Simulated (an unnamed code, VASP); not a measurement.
## CsH: VASP beside the unnamed code

```
Cs H
1.0
     3.86866    0.00000    0.00000
     0.00000    3.86866    0.00000
     0.00000    0.00000    3.86866
Cs H
1 1
Direct
  0.00000 0.00000 0.00000
  0.50000 0.50000 0.50000
```

Change from the starting cell: volume scaled by 1.04.

Alike in both runs: task single point; functional PBE; k mesh 7 × 7 × 7; occupations fermi-dirac, width 0.05 eV; no spin polarisation.

```csv
,VASP,unnamed code
version,VASP 6.6.1,unnamed code
potentials or method,"VASP PAW PBE potentials, release 64 (Cs_sv, H)",unnamed-code PAW
plane-wave cutoff (eV),520,420
valence electrons in the cell,10,10
```

|  | VASP | unnamed code | unnamed code less VASP |
| --- | --- | --- | --- |
| gap on the k mesh at the Fermi level (eV) | 2.94 | 2.97 | +0.023 |
| least direct gap on the mesh (eV) | 3.12 | 3.13 | +0.011 |
| pressure (GPa) | -0.1 | -0.1 | -0.03 |

Caveats: spin-orbit coupling is left out, which moves the levels of the heavy elements; an odd mesh through Γ misses points on the zone boundary, where band edges often lie (VASP); odd divisions of the mesh miss points on the zone boundary, where band edges often lie, so the gap on the mesh can be too wide (unnamed code).

How long it took:

|  | VASP | unnamed code |
| --- | --- | --- |
| wall time | not given | 1.2 s |
| run on | 1 core | 1 thread |
| processor | Intel Xeon 6975P-C (Granite Rapids) | Intel Xeon at 2.3 GHz |
| launch command | `mpirun -np 1 vasp_std > vasp.out` | `dft run input.yaml --threads 1 --pin off --max-ram 3584MiB --backend cpu --events-out ev --progress --plain --runs-dir out` |

Each time is that of a single run on a shared host, so it is rough. A run may also have computed things that aren't shown. The unnamed code was a development build.
